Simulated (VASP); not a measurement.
# Si2N2O (Cmc2_1) in VASP: notebook

Runs on Si2N2O. Level: PBEsol. Tasks: single point.

Everything below comes from runs of VASP 6.6.1. Logs are shortened: lines on timing, memory, paths and dates and some standing lists are left out, and cuts for length are marked.

### 1 The crystal as given

It takes space group Cmc2_1 (No. 36, orthorhombic). The conventional cell has a = 8.928 Å, b = 5.519 Å, c = 4.867 Å, α = 90.00°, β = 90.00°, γ = 90.00°. Si (site symmetry 1) has 1 O at 1.63 Å and 3 N at 1.73 Å as nearest neighbours. N (site symmetry 1) is surrounded by 3 Si at 1.73 Å. O (site symmetry m) has 2 Si at 1.63 Å as nearest neighbours.

The cell comes from a database or a generator and needn't be the stable form of this composition.

### 2 Single point, PBEsol

The input, INCAR:

```
SYSTEM = Si2N2O
PREC = Accurate ; ENCUT = 700
EDIFF = 1E-7 ; ISMEAR = 0
SIGMA = 0.02 ; LREAL = .False.
LASPH = .True. ; NELM = 80
ALGO = Normal ; ISIF = 2
LWAVE = .False. ; LCHARG = .False.
GGA = PS
```

The input, KPOINTS:

```
Automatic mesh
0
Gamma
  4 4 4
  0 0 0
```

The input, POSCAR:

```
Si2N2O
1.0
    4.4640200000     -2.7596800000      0.0000000000
    4.4640200000      2.7596800000      0.0000000000
    0.0000000000      0.0000000000      4.8669700000
Si N O
4 4 2
Direct
    0.0260900000      0.3274600000      0.2710200000
    0.9739100000      0.6725400000      0.7710200000
    0.3274600000      0.0260900000      0.7710200000
    0.6725400000      0.9739100000      0.2710200000
    0.0944900000      0.3425100000      0.6160400000
    0.9055100000      0.6574900000      0.1160400000
    0.3425100000      0.0944900000      0.1160400000
    0.6574900000      0.9055100000      0.6160400000
    0.7890900000      0.2109100000      0.2186000000
    0.2109100000      0.7890900000      0.7186000000
```

Potentials or basis: VASP PAW PBE potentials, release 64 (Si, N, O).

Started as:

```
> cat potpaw_PBE.64/Si/POTCAR potpaw_PBE.64/N/POTCAR potpaw_PBE.64/O/POTCAR > POTCAR
> mpirun -np 1 vasp_std > vasp.out
```

OUTCAR:

```text
SYSTEM = Si2N2O
   PREC = Accurate
   ENCUT = 700
   EDIFF = 1E-7
   ISMEAR = 0
   LREAL = .False.
   LASPH = .True.
   NELM = 80
   ISIF = 2
   GGA = PS

 ion  position               nearest neighbor table
   1  0.026  0.327  0.271-   9 1.63   5 1.73   6 1.73   7 1.73   3 2.95   3 2.95   2 2.97   2 2.97
                             4 3.05   4 3.05
   2  0.974  0.673  0.771-  10 1.63   6 1.73   5 1.73   8 1.73   4 2.95   4 2.95   1 2.97   1 2.97
                             3 3.05   3 3.05
   3  0.327  0.026  0.771-  10 1.63   7 1.73   8 1.73   5 1.73   1 2.95   1 2.95   4 2.97   4 2.97
                             2 3.05   2 3.05
   4  0.673  0.974  0.271-   9 1.63   8 1.73   7 1.73   6 1.73   2 2.95   2 2.95   3 2.97   3 2.97
                             1 3.05   1 3.05
   5  0.094  0.343  0.616-   1 1.73   2 1.73   3 1.73
   6  0.906  0.657  0.116-   2 1.73   1 1.73   4 1.73
   7  0.343  0.094  0.116-   3 1.73   4 1.73   1 1.73
   8  0.657  0.906  0.616-   4 1.73   3 1.73   2 1.73
   9  0.789  0.211  0.219-   4 1.63   1 1.63
  10  0.211  0.789  0.719-   2 1.63   3 1.63

  LATTYP: Found a base centered orthorhombic cell.
 ALAT       =     5.5193600000
 B/A-ratio  =     1.6175860969
 C/A-ratio  =     0.8817997014

  Lattice vectors:

 A1 = (  -4.4640200000,  -2.7596800000,   0.0000000000)
 A2 = (   4.4640200000,  -2.7596800000,   0.0000000000)
 A3 = (   0.0000000000,   0.0000000000,   4.8669700000)

Analysis of symmetry for initial positions (statically):
=====================================================================
 Subroutine PRICEL returns:
 Original cell was already a primitive cell.

 Routine SETGRP: Setting up the symmetry group for a
 base centered orthorhombic supercell.

 Subroutine GETGRP returns: Found  4 space group operations
 (whereof  2 operations were pure point group operations)
 out of a pool of  8 trial point group operations.

The static configuration has the point symmetry C_1h.
 The point group associated with its full space group is C_2v.

Analysis of symmetry for dynamics (positions and initial velocities):
=====================================================================
 Subroutine PRICEL returns:
 Original cell was already a primitive cell.

 Routine SETGRP: Setting up the symmetry group for a
 base centered orthorhombic supercell.

 Subroutine GETGRP returns: Found  4 space group operations
 (whereof  2 operations were pure point group operations)
 out of a pool of  8 trial point group operations.

The dynamic configuration has the point symmetry C_1h.
 The point group associated with its full space group is C_2v.

 Subroutine INISYM returns: Found  4 space group operations
 (whereof  2 operations are pure point group operations),
 and found     1 'primitive' translations

----------------------------------------------------------------------------------------

                                     Primitive cell

  volume of cell :     119.9150

  direct lattice vectors                    reciprocal lattice vectors
     4.464020000 -2.759680000  0.000000000     0.112006667 -0.181180427  0.000000000
     4.464020000  2.759680000  0.000000000     0.112006667  0.181180427  0.000000000
     0.000000000  0.000000000  4.866970000     0.000000000  0.000000000  0.205466646

  length of vectors
     5.248171897  5.248171897  4.866970000     0.213006667  0.213006667  0.205466646

  position of ions in fractional coordinates (direct lattice)
     0.026090000  0.327460000  0.271020000
     0.973910000  0.672540000  0.771020000
     0.327460000  0.026090000  0.771020000
     0.672540000  0.973910000  0.271020000
     0.094490000  0.342510000  0.616040000
     0.905510000  0.657490000  0.116040000
     0.342510000  0.094490000  0.116040000
     0.657490000  0.905510000  0.616040000
     0.789090000  0.210910000  0.218600000
     0.210910000  0.789090000  0.718600000

  ion indices of the primitive-cell ions
   primitive index   ion index
                 1           1
                 2           2
                 3           3
                 4           4
                 5           5
                 6           6
                 7           7
                 8           8
                 9           9
                10          10

----------------------------------------------------------------------------------------

 KPOINTS: Automatic mesh

Automatic generation of k-mesh.
 Grid dimensions read from file:
 generate k-points for:    4    4    4

 Generating k-lattice:

  Cartesian coordinates                     Fractional coordinates (reciprocal lattice)
     0.028001667 -0.045295107  0.000000000     0.250000000  0.000000000  0.000000000
     0.028001667  0.045295107  0.000000000     0.000000000  0.250000000  0.000000000
     0.000000000  0.000000000  0.051366661     0.000000000  0.000000000  0.250000000

  Length of vectors
     0.053251667  0.053251667  0.051366661

  Shift w.r.t. Gamma in fractional coordinates (k-lattice)
     0.000000000  0.000000000  0.000000000

 Subroutine IBZKPT returns following result:
 ===========================================

 Found     21 irreducible k-points:

 Following reciprocal coordinates:
            Coordinates               Weight
  0.000000  0.000000  0.000000      1.000000
  0.250000 -0.000000  0.000000      4.000000
  0.500000 -0.000000  0.000000      2.000000
  0.250000  0.250000  0.000000      2.000000
  0.500000  0.250000  0.000000      4.000000
 -0.250000  0.250000  0.000000      2.000000
[... 13 lines left out ...]
 -0.250000  0.250000  0.500000      2.000000
  0.500000  0.500000  0.500000      1.000000
   k-points           NKPTS =     21   k-points in BZ     NKDIM =     21   number of bands    NBANDS=     30
   number of dos      NEDOS =    301   number of ions     NIONS =     10
   total plane-waves  NPLWV =  96768
   dimension x,y,z NGX =    48 NGY =   48 NGZ =   42
   dimension x,y,z NGXF=    96 NGYF=   96 NGZF=   84
   ions per type =               4   4   2
   NGX,Y,Z   is equivalent  to a cutoff of  15.20, 15.20, 14.35 a.u.
   NGXF,Y,Z  is equivalent  to a cutoff of  30.41, 30.41, 28.69 a.u.
 SYSTEM =  Si2N2O
   PREC   = accura    normal or accurate (medium, high low for compatibility)
   ISTART =      0    job   : 0-new  1-cont  2-samecut
   ICHARG =      2    charge: 1-file 2-atom 10-const
   ISPIN  =      1    spin polarized calculation?
   LNONCOLLINEAR =      F non collinear calculations
   LSORBIT =      F    spin-orbit coupling
   LASPH  =      T    aspherical Exc in radial PAW
   ENCUT  =  700.0 eV  51.45 Ry    7.17 a.u.  11.32 11.32 10.50*2*pi/ulx,y,z
   NELM   =     80;   NELMIN=  2; NELMDL= -5     # of ELM steps
   EDIFF  = 0.1E-06   stopping-criterion for ELM
   LREAL  =      F    real-space projection
   EDIFFG = 0.1E-05   stopping-criterion for IOM
   NSW    =      0    number of steps for IOM
   IBRION =     -1    ionic relax: 0-MD 1-quasi-New 2-CG
   NFREE  =      0    steps in history (QN), initial steepest desc. (CG)
   ISIF   =      2    stress and relaxation
   ISYM   =      2    0-nonsym 1-usesym 2-fastsym
   POTIM  = 0.5000    time-step for ionic-motion
   TEBEG  =    0.0;   TEEND  =   0.0 temperature during run
   PSTRESS=    0.0 pullay stress
   NELECT =      48.0000    total number of electrons
   NUPDOWN=      -1.0000    fix difference up-down
   EMIN   =  10.00;   EMAX   =-10.00  energy-range for DOS
   EFERMI =   0.00;   METHOD = LEGACY
   ISMEAR =     0;   SIGMA  =   0.02  broadening in eV -4-tet -1-fermi 0-gaus
   EFERMI_NEDOS =   21; number of points for ismear=-14 and -15
   IALGO  =     38    algorithm
   IMIX   =      4    mixing-type and parameters
     AMIX     =   0.40;   BMIX     =  1.00
     AMIX_MAG =   1.60;   BMIX_MAG =  1.00
  volume/ion in A,a.u.               =      11.99        80.92
  Fermi-wavevector in a.u.,A,eV,Ry     =   1.206509  2.279972 19.805526  1.455665
  Thomas-Fermi vector in A             =   2.342175
   LORBIT       =      0    0 simple, 1 ext, 2 COOP (PROOUT), +10 PAW based schemes
   GGA     = PS    functional components
   LHFCALC =     F    Hartree Fock is set to
   AEXX    =    0.0000 exact exchange contribution
   IVDW    =     0    specifies the selected vdW correction
   LEPSILON=     F    determine dielectric tensor
   LRPA    =     F    only Hartree local field effects (RPA)
 non-spin polarized calculation
 Gauss-broadening in eV      SIGMA  =   0.02
  energy-cutoff  :      700.00
  volume of cell :      119.92
 maximum number of plane-waves:      5064
 NGX is ok and might be reduce to    48
   NGX = 23   NGY = 23   NGZ = 21

 number of electron      48.0000001 magnetization

 Free energy of the ion-electron system (eV)
  ---------------------------------------------------
  ext. energy  EPLUGINS =         0.00000000
  ---------------------------------------------------
  free energy    TOTEN  =       -85.13061674 eV

  energy without entropy =      -85.13061674  energy(sigma->0) =      -85.13061674

 E-fermi :   4.0274     XC(G=0):  -9.9415

 val. band max:        3.8870230263   @ k =   0.0000   0.0000   0.0000
 cond. band min:       8.8303061790   @ k =   0.0000   0.0000   0.0000
 fundamental gap:      4.9432831527
 Fermi energy:         4.0273557782

 k-point     1 :       0.0000    0.0000    0.0000
  band No.  band energies     occupation
      1     -15.3922      2.00000
      2     -14.8863      2.00000
      3     -12.2802      2.00000
      4     -10.5536      2.00000
      5     -10.3778      2.00000
      6     -10.2979      2.00000
[... 22 lines left out ...]
     29      11.6964      0.00000
     30      12.2215      0.00000

 k-point     2 :       0.2500   -0.0000    0.0000
  band No.  band energies     occupation
      1     -15.3092      2.00000
      2     -14.8977      2.00000
      3     -12.2496      2.00000
      4     -11.3190      2.00000
      5     -10.2163      2.00000
      6      -9.9519      2.00000
[... 22 lines left out ...]
     29      11.4758      0.00000
     30      11.9498      0.00000

 k-point     3 :       0.5000   -0.0000    0.0000
  band No.  band energies     occupation
      1     -15.2062      2.00000
      2     -14.9253      2.00000
      3     -12.1315      2.00000
      4     -11.8279      2.00000
      5     -10.0216      2.00000
      6     -10.0065      2.00000
[... 22 lines left out ...]
     29      11.8739      0.00000
     30      12.2660      0.00000

 k-point     4 :       0.2500    0.2500    0.0000
  band No.  band energies     occupation
      1     -15.2588      2.00000
      2     -14.8924      2.00000
      3     -12.6367      2.00000
      4     -10.5186      2.00000
      5     -10.4040      2.00000
      6     -10.2497      2.00000
[... 22 lines left out ...]
     29      11.4149      0.00000
     30      12.2050      0.00000

 k-point     5 :       0.5000    0.2500    0.0000
  band No.  band energies     occupation
      1     -15.1557      2.00000
      2     -14.9099      2.00000
      3     -12.7004      2.00000
      4     -11.1321      2.00000
      5     -10.2366      2.00000
      6      -9.9856      2.00000
[... 22 lines left out ...]
     29      11.4701      0.00000
     30      12.0407      0.00000
[... 427 lines left out ...]
     29      11.1935      0.00000
     30      11.1935      0.00000

 k-point    19 :       0.5000    0.2500    0.5000
  band No.  band energies     occupation
      1     -15.0156      2.00000
      2     -15.0156      2.00000
      3     -11.7481      2.00000
      4     -11.7481      2.00000
      5     -10.5980      2.00000
      6     -10.5980      2.00000
[... 22 lines left out ...]
     29      11.3873      0.00000
     30      11.3873      0.00000

 k-point    20 :      -0.2500    0.2500    0.5000
  band No.  band energies     occupation
      1     -15.0436      2.00000
      2     -15.0436      2.00000
      3     -11.3061      2.00000
      4     -11.3061      2.00000
      5     -11.0649      2.00000
      6     -11.0649      2.00000
[... 22 lines left out ...]
     29      11.3876      0.00000
     30      11.3876      0.00000

 k-point    21 :       0.5000    0.5000    0.5000
  band No.  band energies     occupation
      1     -14.9864      2.00000
      2     -14.9864      2.00000
      3     -11.9715      2.00000
      4     -11.9715      2.00000
      5     -10.3490      2.00000
      6     -10.3490      2.00000
[... 22 lines left out ...]
     29      11.6408      0.00000
     30      11.6409      0.00000

------------------------ aborting loop because EDIFF is reached ----------------------------------------

  FORCE on cell =-STRESS in cart. coord.  units (eV):
  Direction    XX          YY          ZZ          XY          YZ          ZX
  --------------------------------------------------------------------------------------
  -------------------------------------------------------------------------------------
  Total       -0.0294023      0.0455194     -0.0119030      0.0000000      0.0000000      0.0000000
  in kB       -0.3928422      0.6081826     -0.1590356      0.0000000      0.0000000      0.0000000
  external PRESSURE =       0.0187682 kB  Pullay stress =       0.0000000 kB

 VOLUME and BASIS-vectors are now :
 -----------------------------------------------------------------------------
  energy-cutoff  :      700.00
  volume of cell :      119.92
      direct lattice vectors                 reciprocal lattice vectors
     4.464020000 -2.759680000  0.000000000     0.112006667 -0.181180427  0.000000000
     4.464020000  2.759680000  0.000000000     0.112006667  0.181180427  0.000000000
     0.000000000  0.000000000  4.866970000     0.000000000  0.000000000  0.205466646

 POSITION                                       TOTAL-FORCE (eV/Angst)
 -----------------------------------------------------------------------------------
      1.57825      0.83168      1.31905        -0.010552      0.004151     -0.000336
      7.34979     -0.83168      3.75253         0.010552     -0.004151     -0.000336
      1.57825     -0.83168      3.75253        -0.010552     -0.004151     -0.000336
      7.34979      0.83168      1.31905         0.010552      0.004151     -0.000336
      1.95078      0.68446      2.99825        -0.001315     -0.002014     -0.001916
      6.97726     -0.68446      0.56476         0.001315      0.002014     -0.001916
      1.95078     -0.68446      0.56476        -0.001315      0.002014     -0.001916
      6.97726      0.68446      2.99825         0.001315     -0.002014     -0.001916
      4.46402     -1.59559      1.06392         0.000000      0.002886      0.004504
      4.46402      1.59559      3.49740         0.000000     -0.002886      0.004504
 -----------------------------------------------------------------------------------
    total drift:                               -0.000000     -0.000000      0.000181

  FREE ENERGIE OF THE ION-ELECTRON SYSTEM (eV)
  ---------------------------------------------------
  free  energy   TOTEN  =       -85.1306167388 eV

  energy  without entropy=      -85.1306167388  energy(sigma->0) =      -85.13061674
```

It took 54 s on 1 thread of Intel Xeon 6975P-C (Granite Rapids), shared host; peak memory 0.34 GiB.

Results:

| Item | Value |
| --- | --- |
| Free energy | -85.1306 eV |
| Pressure | 0.0 GPa |
| Largest force | 0.011 eV/Å |
| Band gap on the k mesh | 4.94 eV, direct |

Forces in eV/Å, atoms in the order of the input:
```
Si  -0.011  0.004  0.000
Si   0.011 -0.004  0.000
Si  -0.011 -0.004  0.000
Si   0.011  0.004  0.000
N   -0.001 -0.002 -0.002
N    0.001  0.002 -0.002
N   -0.001  0.002 -0.002
N    0.001 -0.002 -0.002
O    0.000  0.003  0.005
O    0.000 -0.003  0.005
```

Stress tensor (GPa, compression positive):
```
-0.04  0.00  0.00
 0.00  0.06  0.00
 0.00  0.00 -0.02
```

Caveat: the PAW data sets were made with another functional, which shifts forces and pressure a little. Expect the measured gap to be larger: semilocal functionals such as PBEsol lack the derivative discontinuity.

### 3 Single point, PBEsol

Edit INCAR of step 2 so:

```diff
@@ -1,3 +1,3 @@
 SYSTEM = Si2N2O
-PREC = Accurate ; ENCUT = 700
+PREC = Accurate ; ENCUT = 520
 EDIFF = 1E-7 ; ISMEAR = 0
```

The input, KPOINTS:

```
Automatic mesh
0
Gamma
  6 6 6
  0 0 0
```

POSCAR is that of step 2.

Potentials or basis: VASP PAW PBE potentials, release 64 (Si, N, O).

Started as:

```
> cat potpaw_PBE.64/Si/POTCAR potpaw_PBE.64/N/POTCAR potpaw_PBE.64/O/POTCAR > POTCAR
> mpirun -np 1 vasp_std > vasp.out
```

Run time: 75 s. Hardware: 1 thread of Intel Xeon 6975P-C (Granite Rapids), shared host; peak memory 0.31 GiB.

Results (log left out):

```
Free energy            : -85.0978 eV
Pressure               : 0.1 GPa
Largest force          : 0.007 eV/Å
Band gap on the k mesh : 4.94 eV, direct
```

Forces on the atoms (eV/Å):
```
Si   0.003  0.001  0.002
Si  -0.003 -0.001  0.002
Si   0.003 -0.001  0.002
Si  -0.003  0.001  0.002
N   -0.001 -0.003 -0.002
N    0.001  0.003 -0.002
N   -0.001  0.003 -0.002
N    0.001 -0.003 -0.002
O    0.000  0.007  0.001
O    0.000 -0.007  0.001
```

Stress tensor (GPa, compression positive):
```
0.17 0.00 0.00
0.00 0.16 0.00
0.00 0.00 0.08
```

Levels at points of the mesh, in eV from the valence-band top:
| k point | band 20 | band 21 | band 22 | band 23 | band 24 | band 25 | band 26 | band 27 | band 28 | band 29 |
| --- | --- | --- | --- | --- | --- | --- | --- | --- | --- | --- |
| (0.00, 0.00, 0.00) | -1.72 | -1.70 | -1.07 | -0.86 | 0.00 | 4.94 | 6.33 | 6.38 | 7.17 | 7.81 |
| (0.50, 0.00, 0.00) | -2.29 | -1.85 | -1.30 | -0.72 | -0.42 | 6.74 | 6.76 | 6.90 | 6.96 | 7.99 |
| (0.50, 0.50, 0.00) | -2.40 | -2.20 | -0.98 | -0.48 | -0.26 | 6.24 | 6.54 | 6.96 | 7.30 | 7.35 |
| (0.00, 0.00, 0.50) | -1.94 | -1.46 | -1.46 | -0.23 | -0.23 | 5.70 | 5.70 | 6.27 | 6.27 | 7.17 |
| (0.50, 0.00, 0.50) | -2.35 | -1.48 | -1.48 | -0.69 | -0.69 | 6.75 | 6.75 | 6.85 | 6.85 | 7.38 |
| (0.50, 0.50, 0.50) | -2.32 | -1.59 | -1.59 | -0.64 | -0.64 | 5.95 | 5.95 | 6.88 | 6.88 | 7.75 |

Caveat: the PAW data sets were made with another functional, which shifts forces and pressure a little. A k mesh can miss the band edges.

### 4 Single point, PBEsol

Edit INCAR of step 3 so:

```diff
@@ -3,3 +3,3 @@
 EDIFF = 1E-7 ; ISMEAR = 0
-SIGMA = 0.02 ; LREAL = .False.
+SIGMA = 0.5 ; LREAL = .False.
 LASPH = .True. ; NELM = 80
```

The input, KPOINTS:

```
Automatic mesh
0
Gamma
  4 4 4
  0 0 0
```

POSCAR is that of step 3.

Started as:

```
> cat potpaw_PBE.64/Si/POTCAR potpaw_PBE.64/N/POTCAR potpaw_PBE.64/O/POTCAR > POTCAR
> mpirun -np 1 vasp_std > vasp.out
```

Wall time 34 s (1 thread of Intel Xeon 6975P-C (Granite Rapids), shared host); peak memory 0.25 GiB.

Results (log left out):

```
Free energy            : -85.0977 eV
Pressure               : 0.1 GPa
Largest force          : 0.007 eV/Å
Band gap on the k mesh : 4.94 eV, direct
```

Forces on the atoms (eV/Å):
```
Si   0.003  0.001  0.002
Si  -0.003 -0.001  0.002
Si   0.003 -0.001  0.002
Si  -0.003  0.001  0.002
N   -0.001 -0.003 -0.003
N    0.001  0.003 -0.003
N   -0.001  0.003 -0.003
N    0.001 -0.003 -0.003
O    0.000  0.007  0.001
O    0.000 -0.007  0.001
```

Stress tensor (GPa, compression positive):
```
0.17 0.00 0.00
0.00 0.15 0.00
0.00 0.00 0.08
```

Levels at points of the mesh, in eV from the valence-band top:
```csv
k point,band 20,band 21,band 22,band 23,band 24,band 25,band 26,band 27,band 28,band 29
"(0.00, 0.00, 0.00)",-1.72,-1.70,-1.07,-0.86,0.00,4.94,6.33,6.38,7.17,7.81
"(0.50, 0.00, 0.00)",-2.29,-1.85,-1.31,-0.72,-0.42,6.74,6.76,6.90,6.96,7.99
"(0.50, 0.50, 0.00)",-2.40,-2.20,-0.98,-0.48,-0.26,6.24,6.54,6.96,7.30,7.35
"(0.00, 0.00, 0.50)",-1.94,-1.46,-1.46,-0.23,-0.23,5.70,5.70,6.27,6.27,7.17
"(0.50, 0.00, 0.50)",-2.35,-1.48,-1.48,-0.69,-0.69,6.75,6.75,6.85,6.85,7.38
"(0.50, 0.50, 0.50)",-2.32,-1.59,-1.59,-0.64,-0.64,5.95,5.95,6.88,6.88,7.75
```

Caveat: the PAW data sets were made with another functional, which shifts forces and pressure a little.

(Part 1 of 2 ends here.)
